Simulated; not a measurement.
SnSb, space group P4/mmm, an equation of state with a fit

Computed with the DFT code, driven from Python.

Typed at the interpreter:
```pycon
>>> import warnings
>>> import dft as az
>>> from ase.eos import EquationOfState
>>> from ase.units import GPa
>>> import numpy as np
>>> FILLING = "cold"
>>> SMEARING_WIDTH = 0.05
>>> SCF_TOL = 1e-09
>>> MESH = (9, 9, 5)
>>> vectors0 = np.array([
...     [3.09984644, 0.0, 0.0],
...     [0.0, 3.09984644, 0.0],
...     [0.0, 0.0, 6.06215699],
... ])
>>> sites = [
...     ("Sn", [0.0, 0.0, 0.0]),
...     ("Sb", [0.0, 0.0, 0.5]),
... ]
>>> def on_lattice(cell):
...     crystal = az.Crystal(lattice=az.Lattice.of(cell))
...     for symbol, position in sites:
...         crystal = crystal.atom(symbol, position)
...     return crystal
...
>>> warnings.simplefilter("ignore", az.DeckWarning)
>>> volumes, energies = [], []
>>> for scale in np.linspace(0.92, 1.08, 7):
...     cell = vectors0 * scale ** (1 / 3)
...     calculation = (
...         on_lattice(cell).calculation()
...         .functional(az.Functional.LDA)
...         .occupations(FILLING, width=SMEARING_WIDTH)
...         .basis(31 * az.Ry)
...         .scf(tolerance=SCF_TOL)
...         .kpoints(*MESH)
...     )
...     summary = calculation.run().report
...     volumes.append(abs(np.linalg.det(cell)) / len(sites))
...     energies.append(summary["free_energy_ev"] / len(sites))
...     print(f"V = {volumes[-1]:8.4f} A^3/atom  F = {energies[-1]:.5f} eV/atom")
...
V =  26.7957 A^3/atom  F = -6107.64846 eV/atom
V =  27.5724 A^3/atom  F = -6107.65220 eV/atom
V =  28.3491 A^3/atom  F = -6107.64739 eV/atom
V =  29.1258 A^3/atom  F = -6107.63536 eV/atom
V =  29.9025 A^3/atom  F = -6107.61732 eV/atom
V =  30.6792 A^3/atom  F = -6107.59423 eV/atom
V =  31.4558 A^3/atom  F = -6107.56691 eV/atom
>>> eos = EquationOfState(volumes, energies, eos="murnaghan")
>>> v0, e0, bulk = eos.fit()
>>> print(f"V0 = {v0:.4f} A^3/atom, E0 = {e0:.5f} eV/atom, B = {bulk / GPa:.1f} GPa")
V0 = 27.5001 A^3/atom, E0 = -6107.65226 eV/atom, B = 63.8 GPa
>>> eos.plot("eos.png")
<Axes: title={'center': 'murnaghan: E: -6107.652 eV, V: 27.500 Å$^3$, B: 63.822 GPa'}, xlabel='volume [Å$^3$]', ylabel='energy [eV]'>
```

A third-order Birch-Murnaghan fit through the 7 points (the script's own form differs a little) has its minimum at 27.50 Å³ an atom, 5.6 % below the typed cell, with a bulk modulus of 63 GPa and dB/dP = 5.2. From that minimum the energy rises by 3.8 meV an atom on the compressed side and 85.3 meV on the expanded side. The window is off centre, so dB/dP is rough.

Caveats:
- Absolute energies stand on the zero of these potentials, so only differences at equal settings mean something.
- Shape and fractional positions are held along the curve, so the bulk modulus is an upper value where they are free to relax, by a factor of two or more in layered or hydrogen-bonded cells.
- The mesh is modest for a metal, so energies can be off by several to tens of meV an atom and pressures by half a GPa or more; differences at equal mesh fare better.
- The structure comes from a database of computed cells and needn't be a stable or known phase.
- It ran for 24 s on 1 thread of Intel(R) Xeon(R) Platinum 8259CL CPU @ 2.50GHz (Skylake/Cascade Lake), on a shared host, peak memory 0.44 GiB.
